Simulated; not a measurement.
# Nb4GaSe8: the cell at several levels of theory, part 2 of 2

Plane waves.

### Step 3. Relaxing with r2SCAN

The cell of step 2 is the starting point.

The input, input.yaml:

```yaml
crystal:
  lattice:
    - [0.0, 5.2670799858, 5.2670799858]
    - [5.2670799858, 0.0, 5.2670799858]
    - [5.2670799858, 5.2670799858, 0.0]
  atoms:
    - { symbol: Nb, position: [0.3973341228, 0.3973341228, 0.3973341228] }
    - { symbol: Nb, position: [0.8079976316, 0.3973341228, 0.3973341228] }
    - { symbol: Nb, position: [0.3973341228, 0.3973341228, 0.8079976316] }
    - { symbol: Nb, position: [0.3973341228, 0.8079976316, 0.3973341228] }
    - { symbol: Ga, position: [0.0, 0.0, 0.0] }
    - { symbol: Se, position: [0.6345044393, 0.6345044393, 0.6345044393] }
    - { symbol: Se, position: [0.096486682, 0.6345044393, 0.6345044393] }
    - { symbol: Se, position: [0.6345044393, 0.6345044393, 0.096486682] }
    - { symbol: Se, position: [0.6345044393, 0.096486682, 0.6345044393] }
    - { symbol: Se, position: [0.1352678099, 0.1352678099, 0.1352678099] }
    - { symbol: Se, position: [0.5941965702, 0.1352678099, 0.1352678099] }
    - { symbol: Se, position: [0.1352678099, 0.1352678099, 0.5941965702] }
    - { symbol: Se, position: [0.1352678099, 0.5941965702, 0.1352678099] }
kpoints:
  mp_grid: { grid: [4, 4, 4] }
hamiltonian:
  xc: r2scan
scf:
  occupations: { method: fermi_dirac, width: 0.02 }
relax:
  f_tol: 0.005
  cell: {}
```

On the command line:

```sh
dft run input.yaml --threads 8 --pin off --max-ram 20275MiB --backend cpu --events-out ev --progress --plain --runs-dir out
```

What it wrote:

```text
Warning: RAYON_NUM_THREADS=8 ignored (pool sized by the plan → 8); use --threads N
Engine: dft, x86_64-unknown-linux-gnu
Pseudopotentials: kind: paw
Pseudopotential: Nb, paw, valence charge 13, recommended cutoff 500 eV (meta_gga), Nb.paw
Pseudopotential: Ga, paw, valence charge 13, recommended cutoff 500 eV (meta_gga), Ga.paw
Pseudopotential: Se, paw, valence charge 16, recommended cutoff 500 eV (meta_gga), Se.paw
Functional definition: r2SCAN
  parameter k0 = 0.174
  parameter k1 = 0.065
  parameter a1 = 4.9479
  exchange = r2scan_x(k0 = k0, k1 = k1, a1 = a1)
  correlation = r2scan_c
Crystal: 13 atoms, lattice volume = 292.240 Å³
Basis set: ecut = 500 eV, 7391 PW (Γ), exchange–correlation on 240×240×240 points (64 copies of the dense FFT grid, shifted against one another)
Bands: 116, of which v1, the nominal top of the filled ones, is band 97 counted from 1 (96 counted from 0)
Symmetry: 24 space group operations
Space group: F-43m (ITA 216), of the structure as read, at distance tolerance 6.6e-5 Å
k-points: 8 of 64 (time reversal used)
Non-local potential: Nb, projectors of the file, l = 0: 3, l = 1: 2, l = 2: 2, l = 3: 1
Non-local potential: Ga, projectors of the file, l = 0: 2, l = 1: 2, l = 2: 3, l = 3: 1
Non-local potential: Se, projectors of the file, l = 0: 2, l = 1: 2, l = 2: 3, l = 3: 1
PAW form: soft (Blöchl's): semilocal exchange-correlation on the pseudo side does not see the compensation charge
PAW frozen core: Nb, regenerated for the run's functional (the file was generated under x = pbe(κ = 0.804, μ = 0.2195149727645171), c = pbe(β = 0.06672455060314922))
PAW frozen core: Ga, regenerated for the run's functional (the file was generated under x = pbe(κ = 0.804, μ = 0.2195149727645171), c = pbe(β = 0.06672455060314922))
PAW frozen core: Se, regenerated for the run's functional (the file was generated under x = pbe(κ = 0.804, μ = 0.2195149727645171), c = pbe(β = 0.06672455060314922))
PAW one-centre angular grid: Nb, 590 points (default); XC on 160 Gauss nodes
PAW one-centre angular grid: Ga, 590 points (default); XC on 160 Gauss nodes
PAW one-centre angular grid: Se, 590 points (default); XC on 160 Gauss nodes
Initial density: superposition of atomic densities (neutral atoms: chi_scale 0, normalization atom), corrected by the library's trained network
Initial wavefunctions: pseudopotential atomic-orbital guess
Functional: x = r2scan, c = r2scan; τ floored in thin density (d = 2e-4 eV/Å³)
SCF iter   1: F=—  HF=-65882.351124 eV  |F-HF|=—  |Δ(HF+E_count)|=         —  Δρ=1.04e-2  dr2=6.54e-1  dr2_τ=1.19e-1  ethr=1.77e-3  ⟨swp⟩=6.0  Hψ=3115  notcnv=0  defer=23
preconditioner: auto → LDOS  [insulator: Δε(μ)=0.115 eV  Ē_g=9.837 eV  σ=0.020 eV  W_gap=0.74  n_scr=64 (ndim 8)  ℏωp=19.5 eV  f_vac=0.043  D(μ)=8.86/eV (n_scr^D=58)  ε∞_Penn≈4.9  β→1.0]
SCF iter   2: F=—  HF=-65882.358632 eV  |F-HF|=—  |Δ(HF+E_count)|=   7.51e-3  Δρ=5.64e-3  dr2=9.23e-2  dr2_τ=3.15e-2  ethr=3.39e-4  ⟨swp⟩=4.0  Hψ=1927  notcnv=0  defer=69
SCF iter   3: F=—  HF=-65882.336315 eV  |F-HF|=—  |Δ(HF+E_count)|=   2.23e-2  Δρ=1.80e-3  dr2=1.39e-2  dr2_τ=1.50e-4  ethr=4.78e-5  ⟨swp⟩=2.8  Hψ=1700  notcnv=0  defer=45
automatic band count: iteration 3 solves 113 bands in place of 116: the levels show a gap, and the empty bands left out lie too high to hold charge; the band table lists the bands solved (type scf.n_extra_bands for more)
SCF iter   4: F=—  HF=-65882.332877 eV  |F-HF|=—  |Δ(HF+E_count)|=   3.44e-3  Δρ=6.42e-4  dr2=2.16e-3  dr2_τ=2.55e-5  ethr=7.22e-6  ⟨swp⟩=2.0  Hψ=1267  notcnv=0  defer=45
SCF iter   5: F=—  HF=-65882.332580 eV  |F-HF|=—  |Δ(HF+E_count)|=   2.97e-4  Δρ=2.14e-4  dr2=1.17e-4  dr2_τ=4.40e-6  ethr=1.12e-6  ⟨swp⟩=2.0  Hψ=1187  notcnv=0  defer=45
SCF iter   6: F=—  HF=-65882.332607 eV  |F-HF|=—  |Δ(HF+E_count)|=   2.73e-5  Δρ=7.42e-5  dr2=9.82e-6  dr2_τ=7.22e-7  ethr=6.04e-8  ⟨swp⟩=2.0  Hψ=1597  notcnv=0  defer=45
SCF iter   7: F=—  HF=-65882.332526 eV  |F-HF|=—  |Δ(HF+E_count)|=   8.08e-5  Δρ=1.75e-5  dr2=1.65e-6  dr2_τ=3.69e-8  ethr=5.09e-9  ⟨swp⟩=2.0  Hψ=1324  notcnv=0  defer=45
SCF iter   8: F=—  HF=-65882.332527 eV  |F-HF|=—  |Δ(HF+E_count)|=   2.40e-7  Δρ=5.58e-6  dr2=1.03e-7  dr2_τ=4.84e-9  ethr=8.56e-10  ⟨swp⟩=2.0  Hψ=1183  notcnv=0  defer=45
SCF iter   9: F=-65882.332527 eV  HF=-65882.332527 eV  |F-HF|=7.73e-9  |Δ(HF+E_count)|=   4.76e-8  Δρ=1.63e-6  dr2=5.77e-9  dr2_τ=6.07e-10  ethr=5.18e-11  ⟨swp⟩=4.0  Hψ=2677  notcnv=0
SCF 1 converged in 9 iterations: F = -65882.332527 eV  dr2 = 5.77e-9
relax step   1: F+E_penalty+E_count = -65882.33252675 eV  Δ(F+E_penalty+E_count) = +0.000e0 eV  max|allowed force component| = 1.561e-1 eV/Å  Δτ_max = 0.0000 Å  P = -1.356 GPa  Ω = 292.240 Å³  (9 SCF iters, dr2 threshold 1.00e-7 eV, accepted)
Crystal: 13 atoms, lattice volume = 286.270 Å³
Basis set: ecut = 500 eV, 7343 PW (Γ), exchange–correlation on 240×240×240 points (64 copies of the dense FFT grid, shifted against one another)
Initial density: handed on by an earlier stage of this run
Initial wavefunctions: those handed on with the density
iter 1 solved again at ethr=2.82e-5 eV; its pass at ethr=3.10e-3 eV (dr2=5.45e-2 eV) is discarded
SCF iter   1: F=—  HF=-65882.313530 eV  |F-HF|=—  |Δ(HF+E_count)|=         —  Δρ=2.23e-3  dr2=5.47e-2  dr2_τ=4.09e-2  ethr=2.82e-5  ⟨swp⟩=3.1  Hψ=3537  notcnv=0
automatic band count: iteration 1 solves 113 bands in place of 116: the levels show a gap, and the empty bands left out lie too high to hold charge; the band table lists the bands solved (type scf.n_extra_bands for more)
preconditioner: auto → LDOS  [insulator: Δε(μ)=0.107 eV  Ē_g=9.395 eV  σ=0.020 eV  W_gap=0.75  n_scr=64 (ndim 8)  ℏωp=19.8 eV  f_vac=0.039  D(μ)=8.80/eV (n_scr^D=58)  ε∞_Penn≈5.4  β→1.0]
SCF iter   2: F=—  HF=-65882.357083 eV  |F-HF|=—  |Δ(HF+E_count)|=   4.36e-2  Δρ=1.65e-3  dr2=1.40e-2  dr2_τ=1.51e-3  ethr=2.82e-5  ⟨swp⟩=3.0  Hψ=1537  notcnv=0
SCF iter   3: F=—  HF=-65882.355350 eV  |F-HF|=—  |Δ(HF+E_count)|=   1.73e-3  Δρ=3.63e-4  dr2=5.08e-4  dr2_τ=2.43e-5  ethr=7.28e-6  ⟨swp⟩=2.0  Hψ=1360  notcnv=0
SCF iter   4: F=—  HF=-65882.355325 eV  |F-HF|=—  |Δ(HF+E_count)|=   2.51e-5  Δρ=1.69e-4  dr2=5.81e-5  dr2_τ=3.47e-6  ethr=2.63e-7  ⟨swp⟩=2.0  Hψ=1258  notcnv=0
SCF iter   5: F=—  HF=-65882.355308 eV  |F-HF|=—  |Δ(HF+E_count)|=   1.71e-5  Δρ=5.67e-5  dr2=1.02e-5  dr2_τ=2.65e-7  ethr=3.01e-8  ⟨swp⟩=2.0  Hψ=1228  notcnv=0
SCF iter   6: F=—  HF=-65882.355307 eV  |F-HF|=—  |Δ(HF+E_count)|=   1.48e-6  Δρ=2.31e-5  dr2=1.66e-6  dr2_τ=4.96e-8  ethr=5.29e-9  ⟨swp⟩=2.0  Hψ=1217  notcnv=0
SCF iter   7: F=-65882.355308 eV  HF=-65882.355308 eV  |F-HF|=2.67e-8  |Δ(HF+E_count)|=   1.21e-6  Δρ=4.85e-6  dr2=6.47e-8  dr2_τ=4.50e-9  ethr=6.74e-10  ⟨swp⟩=4.0  Hψ=2695  notcnv=0
SCF 2 converged in 7 iterations: F = -65882.355308 eV  dr2 = 6.47e-8
relax step   2: F+E_penalty+E_count = -65882.35530780 eV  Δ(F+E_penalty+E_count) = -2.278e-2 eV  max|allowed force component| = 1.143e-1 eV/Å  Δτ_max = 0.0235 Å  P = +0.995 GPa  Ω = 286.270 Å³  energy of the carried Pulay correction = +1.160e-3 eV  (7 SCF iters, dr2 threshold 1.30e-6 eV, accepted)
Crystal: 13 atoms, lattice volume = 289.617 Å³
iter 1 solved again at ethr=1.81e-5 eV; its pass at ethr=3.10e-3 eV (dr2=3.49e-2 eV) is discarded
SCF iter   1: F=—  HF=-65882.340228 eV  |F-HF|=—  |Δ(HF+E_count)|=         —  Δρ=1.65e-3  dr2=3.53e-2  dr2_τ=3.14e-2  ethr=1.81e-5  ⟨swp⟩=2.8  Hψ=2824  notcnv=0
automatic band count: iteration 1 solves 113 bands in place of 116: the levels show a gap, and the empty bands left out lie too high to hold charge; the band table lists the bands solved (type scf.n_extra_bands for more)
preconditioner: auto → LDOS  [insulator: Δε(μ)=0.103 eV  Ē_g=9.370 eV  σ=0.020 eV  W_gap=0.71  n_scr=64 (ndim 8)  ℏωp=19.6 eV  f_vac=0.043  D(μ)=8.79/eV (n_scr^D=58)  ε∞_Penn≈5.4  β→1.0]
SCF iter   2: F=—  HF=-65882.361242 eV  |F-HF|=—  |Δ(HF+E_count)|=   2.10e-2  Δρ=1.40e-3  dr2=1.14e-2  dr2_τ=8.98e-4  ethr=1.81e-5  ⟨swp⟩=3.0  Hψ=1541  notcnv=0
SCF iter   3: F=—  HF=-65882.359589 eV  |F-HF|=—  |Δ(HF+E_count)|=   1.65e-3  Δρ=3.07e-4  dr2=4.27e-4  dr2_τ=2.95e-5  ethr=5.93e-6  ⟨swp⟩=2.0  Hψ=1358  notcnv=0
SCF iter   4: F=—  HF=-65882.359513 eV  |F-HF|=—  |Δ(HF+E_count)|=   7.58e-5  Δρ=1.24e-4  dr2=7.64e-5  dr2_τ=2.31e-6  ethr=2.21e-7  ⟨swp⟩=2.0  Hψ=1324  notcnv=0
SCF iter   5: F=—  HF=-65882.359514 eV  |F-HF|=—  |Δ(HF+E_count)|=   8.53e-7  Δρ=4.36e-5  dr2=6.12e-6  dr2_τ=3.06e-7  ethr=3.96e-8  ⟨swp⟩=2.0  Hψ=1228  notcnv=0
SCF iter   6: F=-65882.359514 eV  HF=-65882.359514 eV  |F-HF|=7.95e-9  |Δ(HF+E_count)|=   3.19e-8  Δρ=1.69e-5  dr2=1.00e-6  dr2_τ=2.72e-8  ethr=6.74e-10  ⟨swp⟩=4.0  Hψ=2807  notcnv=0
SCF 3 converged in 6 iterations: F = -65882.359514 eV  dr2 = 1.00e-6
relax step   3: F+E_penalty+E_count = -65882.35951398 eV  Δ(F+E_penalty+E_count) = -4.206e-3 eV  max|allowed force component| = 6.269e-2 eV/Å  Δτ_max = 0.0074 Å  P = -0.231 GPa  Ω = 289.617 Å³  energy of the carried Pulay correction = +5.070e-4 eV  (6 SCF iters, dr2 threshold 1.30e-6 eV, accepted)
Crystal: 13 atoms, lattice volume = 288.452 Å³
iter 1 solved again at ethr=3.90e-6 eV; its pass at ethr=3.10e-3 eV (dr2=7.52e-3 eV) is discarded
SCF iter   1: F=—  HF=-65882.358648 eV  |F-HF|=—  |Δ(HF+E_count)|=         —  Δρ=9.58e-4  dr2=7.58e-3  dr2_τ=1.05e-2  ethr=3.90e-6  ⟨swp⟩=2.1  Hψ=2964  notcnv=0
automatic band count: iteration 1 solves 113 bands in place of 116: the levels show a gap, and the empty bands left out lie too high to hold charge; the band table lists the bands solved (type scf.n_extra_bands for more)
preconditioner: auto → LDOS  [insulator: Δε(μ)=0.108 eV  Ē_g=9.363 eV  σ=0.020 eV  W_gap=0.75  n_scr=64 (ndim 8)  ℏωp=19.7 eV  f_vac=0.042  D(μ)=8.83/eV (n_scr^D=58)  ε∞_Penn≈5.4  β→1.0]
SCF iter   2: F=—  HF=-65882.364003 eV  |F-HF|=—  |Δ(HF+E_count)|=   5.36e-3  Δρ=7.25e-4  dr2=3.12e-3  dr2_τ=1.45e-4  ethr=3.90e-6  ⟨swp⟩=2.1  Hψ=1707  notcnv=0
SCF iter   3: F=—  HF=-65882.363511 eV  |F-HF|=—  |Δ(HF+E_count)|=   4.92e-4  Δρ=1.65e-4  dr2=1.15e-4  dr2_τ=7.90e-6  ethr=1.61e-6  ⟨swp⟩=2.0  Hψ=1316  notcnv=0
SCF iter   4: F=—  HF=-65882.363424 eV  |F-HF|=—  |Δ(HF+E_count)|=   8.69e-5  Δρ=5.91e-5  dr2=2.04e-5  dr2_τ=5.67e-7  ethr=5.96e-8  ⟨swp⟩=2.0  Hψ=1324  notcnv=0
SCF iter   5: F=—  HF=-65882.363424 eV  |F-HF|=—  |Δ(HF+E_count)|=   2.54e-7  Δρ=2.15e-5  dr2=1.54e-6  dr2_τ=7.03e-8  ethr=1.06e-8  ⟨swp⟩=2.0  Hψ=1228  notcnv=0
SCF iter   6: F=—  HF=-65882.363425 eV  |F-HF|=—  |Δ(HF+E_count)|=   2.26e-7  Δρ=8.67e-6  dr2=2.55e-7  dr2_τ=8.21e-9  ethr=1.27e-10  ⟨swp⟩=4.1  Hψ=2859  notcnv=0
SCF iter   7: F=-65882.363425 eV  HF=-65882.363425 eV  |F-HF|=5.76e-9  |Δ(HF+E_count)|=   1.01e-7  Δρ=2.93e-6  dr2=2.22e-8  dr2_τ=1.29e-9  ethr=1.27e-10  ⟨swp⟩=4.0  Hψ=2798  notcnv=0
SCF 4 converged in 7 iterations: F = -65882.363425 eV  dr2 = 2.22e-8
relax step   4: F+E_penalty+E_count = -65882.36342472 eV  Δ(F+E_penalty+E_count) = -3.911e-3 eV  max|allowed force component| = 1.093e-2 eV/Å  Δτ_max = 0.0087 Å  P = -0.005 GPa  Ω = 288.452 Å³  energy of the carried Pulay correction = +7.335e-4 eV  (7 SCF iters, dr2 threshold 2.46e-7 eV, accepted)
Crystal: 13 atoms, lattice volume = 288.496 Å³
iter 1 solved again at ethr=1.25e-8 eV; its pass at ethr=3.10e-3 eV (dr2=2.41e-5 eV) is discarded
SCF iter   1: F=—  HF=-65882.363473 eV  |F-HF|=—  |Δ(HF+E_count)|=         —  Δρ=8.24e-5  dr2=2.58e-5  dr2_τ=2.10e-4  ethr=1.25e-8  ⟨swp⟩=2.0  Hψ=2863  notcnv=0
automatic band count: iteration 1 solves 113 bands in place of 116: the levels show a gap, and the empty bands left out lie too high to hold charge; the band table lists the bands solved (type scf.n_extra_bands for more)
preconditioner: auto → LDOS  [insulator: Δε(μ)=0.107 eV  Ē_g=9.367 eV  σ=0.020 eV  W_gap=0.75  n_scr=64 (ndim 8)  ℏωp=19.7 eV  f_vac=0.042  D(μ)=8.84/eV (n_scr^D=58)  ε∞_Penn≈5.4  β→1.0]
SCF iter   2: F=—  HF=-65882.363590 eV  |F-HF|=—  |Δ(HF+E_count)|=   1.17e-4  Δρ=4.50e-5  dr2=9.34e-6  dr2_τ=3.83e-7  ethr=1.25e-8  ⟨swp⟩=2.1  Hψ=1689  notcnv=0
SCF iter   3: F=—  HF=-65882.363497 eV  |F-HF|=—  |Δ(HF+E_count)|=   9.28e-5  Δρ=1.35e-5  dr2=4.47e-7  dr2_τ=4.56e-8  ethr=4.84e-9  ⟨swp⟩=2.0  Hψ=1324  notcnv=0
SCF iter   4: F=—  HF=-65882.363497 eV  |F-HF|=—  |Δ(HF+E_count)|=   1.24e-7  Δρ=3.58e-6  dr2=3.20e-8  dr2_τ=2.40e-9  ethr=2.32e-10  ⟨swp⟩=2.0  Hψ=1644  notcnv=0
SCF iter   5: F=-65882.363497 eV  HF=-65882.363497 eV  |F-HF|=2.65e-9  |Δ(HF+E_count)|=   2.69e-8  Δρ=1.23e-6  dr2=6.55e-9  dr2_τ=1.36e-10  ethr=3.87e-12  ⟨swp⟩=4.4  Hψ=3252  notcnv=0
SCF 5 converged in 5 iterations: F = -65882.363497 eV  dr2 = 6.55e-9
relax step   5: F+E_penalty+E_count = -65882.36349723 eV  Δ(F+E_penalty+E_count) = -7.251e-5 eV  max|allowed force component| = 3.661e-4 eV/Å  Δτ_max = 0.0014 Å  P = +0.000 GPa  Ω = 288.496 Å³  energy of the carried Pulay correction = +7.250e-4 eV  (5 SCF iters, dr2 threshold 7.47e-9 eV, accepted)
Initial wavefunctions: pseudopotential atomic-orbital guess (no wavefunctions were taken with the density)
iter 1 solved again at ethr=1.44e-7 eV; its pass at ethr=3.10e-3 eV (dr2=2.79e-4 eV) is discarded
SCF iter   1: F=—  HF=-65882.362872 eV  |F-HF|=—  |Δ(HF+E_count)|=         —  Δρ=2.14e-5  dr2=1.84e-7  dr2_τ=1.53e-6  ethr=1.44e-7  ⟨swp⟩=3.4  Hψ=5916  notcnv=0
preconditioner: auto → LDOS  [insulator: Δε(μ)=0.107 eV  Ē_g=9.756 eV  σ=0.020 eV  W_gap=0.75  n_scr=64 (ndim 8)  ℏωp=19.7 eV  f_vac=0.042  D(μ)=8.84/eV (n_scr^D=58)  ε∞_Penn≈5.1  β→1.0]
SCF iter   2: F=—  HF=-65882.362778 eV  |F-HF|=—  |Δ(HF+E_count)|=   9.39e-5  Δρ=3.68e-6  dr2=7.19e-8  dr2_τ=1.87e-9  ethr=9.52e-11  ⟨swp⟩=2.8  Hψ=1743  notcnv=0
SCF iter   3: F=—  HF=-65882.362778 eV  |F-HF|=—  |Δ(HF+E_count)|=   2.39e-8  Δρ=2.56e-6  dr2=2.17e-8  dr2_τ=3.54e-10  ethr=3.72e-11  ⟨swp⟩=2.0  Hψ=1252  notcnv=0
SCF iter   4: F=—  HF=-65882.362778 eV  |F-HF|=—  |Δ(HF+E_count)|=   1.38e-8  Δρ=7.40e-7  dr2=2.04e-9  dr2_τ=3.86e-11  ethr=1.12e-11  ⟨swp⟩=2.0  Hψ=1231  notcnv=0
SCF iter   5: F=—  HF=-65882.362778 eV  |F-HF|=—  |Δ(HF+E_count)|=  6.40e-10  Δρ=1.94e-7  dr2=1.31e-10  dr2_τ=4.81e-12  ethr=1.06e-12  ⟨swp⟩=2.0  Hψ=1252  notcnv=0
SCF iter   6: F=-65882.362778 eV  HF=-65882.362778 eV  |F-HF|=2.91e-11  |Δ(HF+E_count)|=  1.46e-11  Δρ=5.16e-8  dr2=6.25e-12  dr2_τ=8.49e-13  ethr=1.00e-12  ⟨swp⟩=4.0  Hψ=2821  notcnv=0
SCF 6 converged in 6 iterations: F = -65882.362778 eV  dr2 = 6.25e-12
relax step   6: F+E_penalty+E_count = -65882.36277811 eV  Δ(F+E_penalty+E_count) = +7.191e-4 eV  max|allowed force component| = 3.617e-4 eV/Å  Δτ_max = 0.0000 Å  P = -0.001 GPa  Ω = 288.496 Å³  stress off target by 8.51e-4 GPa  SCF on the basis re-selected at this cell (its energy is not comparable with the rows above)  (6 SCF iters)
basis re-selected at this cell: Δ(F+E_penalty+E_count) = +7.191e-4 eV, ΔP = -0.001 GPa vs the last step (what re-selecting the basis moved, of the pressure what is left beyond the Pulay correction that the steps carried, after the strain that the cell walked since its last selection, with what the two solves' SCF thresholds leave and, on support functions, any second-order correction that the steps lacked; it is no measure of the basis error at this ecutwfc). This SCF's stress stands 8.51e-4 GPa from its target on what of the cell is left free (relax.cell.stress_tol is 5.00e-2 GPa) and its largest allowed force component is 3.62e-4 eV/Å (relax.f_tol is 5.00e-3 eV/Å): within both
SCF converged after 6 iterations
Free energy (F): -65882.362778 eV
Harris-Foulkes:  -65882.362778 eV  (|F-HF|=2.91e-11)
Internal energy: -65882.351590 eV  (E = F + TS)
E sigma→0 (E₀):  -65882.357184 eV
Entropy (-TS):   -0.011188 eV (-0.861 meV/atom)
Fermi energy:    10.930032 eV
--- Per-component energies (eV) ---
  E_band       = -3597.645212
  E_kinetic    = 2638.879920
  E_local      = -24774.991754  (includes V_loc(G=0)·N_el)
  E_nonlocal   = -3858.442090
  E_hartree    = 11674.437086
  E_xc         = -1528.810713
  E_vxc        = -1851.301896  (∫ρ·V_xc dr)
  E_paw        = -29765.538695  (= ΣΔE_a)
  E_vpaw       = 796.980350  (= ΣTr[D̂ρ^β])
  E_aug_tail   = -0.001665  (compensation charges beyond the density's cutoff)
  E_vtau       = 102.357838  (kinetic-family band-sum trace: ∫τ·v_τ [+ j·A + Jᵃ·Aᵃ] dr)
  E_ewald      = -20252.342724
  E_core_change = -15.540955  (= ΣΔE_core)
  E_smearing   = -0.011188  (= −TS)
  E_closure    = 0.000000  (closes the sum)
  Σ components = -65882.362778   (vs F -65882.362778, Δ=0.00e0)
--- Forces (eV/Å), atoms counted from 1 ---
  atom   1  Nb    -0.00001575    -0.00001575    -0.00001575
  atom   2  Nb    -0.00001575     0.00001575     0.00001575
  atom   3  Nb     0.00001575     0.00001575    -0.00001575
  atom   4  Nb     0.00001575    -0.00001575     0.00001575
  atom   5  Ga    -0.00000000    -0.00000000    -0.00000000
  atom   6  Se    -0.00033137    -0.00033137    -0.00033137
  atom   7  Se    -0.00033137     0.00033137     0.00033137
  atom   8  Se     0.00033137     0.00033137    -0.00033137
  atom   9  Se     0.00033137    -0.00033137     0.00033137
  atom  10  Se     0.00036173     0.00036173     0.00036173
  atom  11  Se     0.00036173    -0.00036173    -0.00036173
  atom  12  Se    -0.00036173    -0.00036173     0.00036173
  atom  13  Se    -0.00036173     0.00036173    -0.00036173
  max |Σ_I F_I| component: 4.00e-17 eV/Å
--- Stress (GPa, compression-positive) ---
       -0.000851       0.000000      -0.000000
        0.000000      -0.000851       0.000000
       -0.000000       0.000000      -0.000851
  P = ⅓ Tr σ = -0.0009 GPa (-0.009 kbar)
--- Relaxed structure (5 steps of the walk, 5 accepted, 1 SCFs on fresh bases) ---
  F+E_penalty+E_count = -65882.36277811 eV   max|allowed force component| = 3.617e-4 eV/Å   (the final SCF, on the basis selected at the relaxed cell)
  cell:  # Å, volume = 288.4955 Å³
    - [2.36689889903495e-33, 5.244487257527129, 5.244487257527129]
    - [5.244487257527129, 8.126291991356981e-33, 5.244487257527129]
    - [5.244487257527129, 5.244487257527129, 8.762417311354551e-33]
  atoms:
    - { symbol: Nb, position: [0.39726764555890814, 0.39726764555890814, 0.39726764555890814] }
    - { symbol: Nb, position: [0.8081970633232756, 0.39726764555890814, 0.39726764555890814] }
    - { symbol: Nb, position: [0.39726764555890814, 0.39726764555890814, 0.8081970633232756] }
    - { symbol: Nb, position: [0.39726764555890814, 0.8081970633232756, 0.39726764555890814] }
    - { symbol: Ga, position: [-2.7949618679638554e-17, -2.7962286065338266e-17, -2.8027206417049346e-17] }
    - { symbol: Se, position: [0.6343191850898371, 0.6343191850898371, 0.6343191850898371] }
    - { symbol: Se, position: [0.09704244473048873, 0.6343191850898371, 0.6343191850898371] }
    - { symbol: Se, position: [0.6343191850898371, 0.6343191850898371, 0.09704244473048873] }
    - { symbol: Se, position: [0.6343191850898371, 0.09704244473048873, 0.6343191850898371] }
    - { symbol: Se, position: [0.13399362325038594, 0.13399362325038594, 0.13399362325038594] }
    - { symbol: Se, position: [0.5980191302488422, 0.13399362325038594, 0.13399362325038594] }
    - { symbol: Se, position: [0.13399362325038594, 0.13399362325038594, 0.5980191302488422] }
    - { symbol: Se, position: [0.13399362325038594, 0.5980191302488422, 0.13399362325038594] }
```

Wall time 31 s (8 threads of AMD EPYC 7R13 (Zen 3), shared host); peak memory 2.3 GiB.

The path of the relaxation:

| step | energy change (meV/atom) | largest force (eV/Å) | pressure (GPa) | volume (Å³/atom) |
| --- | --- | --- | --- | --- |
| 1 | 0.0 | 0.1562 | -1.36 | 22.480 |
| 2 | -1.8 | 0.1143 | 1.00 | 22.021 |
| 3 | -2.1 | 0.0627 | -0.23 | 22.278 |
| 4 | -2.4 | 0.0109 | 0.00 | 22.189 |
| 5 | -2.4 | 0.0004 | 0.00 | 22.192 |
| 6 | -2.3 | 0.0004 | 0.00 | 22.192 |

Step 6 solves the same cell on a plane-wave basis chosen anew, so the energy can jump there without a move.

The table lists every geometry solved, with passes on a fresh basis, whose energies don't compare exactly with the rows above.

```
                       before   after   change
                a (Å)  10.534  10.489  -0.43 %
     volume (Å³/atom)  22.480  22.192  -1.28 %
shortest distance (Å)   2.468   2.434  -1.37 %
          space group   F-43m   F-43m     same
```

### Step 4. Results

The summary covers parts 1 to 2.

| level | a (Å) | volume (Å³/atom) | space group | SCF geometries |
| --- | --- | --- | --- | --- |
| PBE | 10.534 | 22.480 | F-43m | 6 |
| r2SCAN | 10.489 | 22.192 | F-43m | 6 |

In words: The first relaxation changed the volume by +3.3 % from the start. The volume runs from r2SCAN (least) to PBE (most), a spread of 1.3 %, or 0.4 % in length if all axes shared it alike. A measured a is 10.4143 Å (70 K; “Cluster rearrangement by chiral charge order in lacunar spinel GaNb4Se8”, 2024, arxiv:2401.03803); the misses are PBE +1.2 %, r2SCAN +0.7 %. The calculation is for a static lattice, without the thermal expansion and zero-point motion that a deposited cell holds.
